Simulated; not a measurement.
How much do the gradients of ZrO₂ depend on the method?

Cell: a Materials Project structure (computed, not necessarily an observed phase), taken as it stands.

```cif
data_ZrO2
_symmetry_space_group_name_H-M 'Pca2_1'
_symmetry_Int_Tables_number 29
_cell_length_a 5.2834
_cell_length_b 5.0747
_cell_length_c 5.1011
_cell_angle_alpha 90.000
_cell_angle_beta 90.000
_cell_angle_gamma 90.000
loop_
_atom_site_label
_atom_site_type_symbol
_atom_site_symmetry_multiplicity
_atom_site_Wyckoff_symbol
_atom_site_fract_x
_atom_site_fract_y
_atom_site_fract_z
Zr Zr 4 a 0.0303 0.7335 0.7491
O5 O 4 a 0.2299 0.4633 0.5008
O6 O 4 a 0.3650 0.9326 0.6061
```

One atom of each set is listed.

First run. All values are calculated (DFT, PBE, plane waves and PAW, scalar-relativistic, 420 eV cutoff, Γ-centred 4×4×4 k-points, Fermi–Dirac smearing 0.02 eV), not measured.

```csv
site,V_zz (10²¹ V/m²),η
Zr,-4.05,0.85
O5,1.99,0.14
O6,-2.48,0.61
```

Second run. The same atoms and settings, except that the functional is r2SCAN and the cutoff is 500 eV.

(1) Given the first result, estimate the second.

Answers

(1) 

| site | V_zz | η | change of V_zz |
| --- | --- | --- | --- |
| Zr | -4.11 | 0.86 | -0.06 |
| O5 | 2.12 | 0.14 | +0.13 |
| O6 | -2.57 | 0.63 | -0.09 |

The largest change of V_zz is on O5, from 1.99 to 2.12. In per cent, |V_zz| changes by +1 on Zr, +4 to +6 on O (all sites that start above 0.5).

Without spin–orbit coupling (the program notes it for Zr) the gradients can shift by some per cent, and by up to a factor of two, as the program warns.

Cost: of two timed runs behind this (inputs of 12 atoms), the shorter took 28 s of wall time and the longer 62 s, on one thread of Arm Neoverse V1. Launch command: `dft run input.yaml --threads 1 --pin off --max-ram 2560MiB --backend cpu --events-out ev --progress --plain --runs-dir out`. The hosts were shared, and the program was a development build.
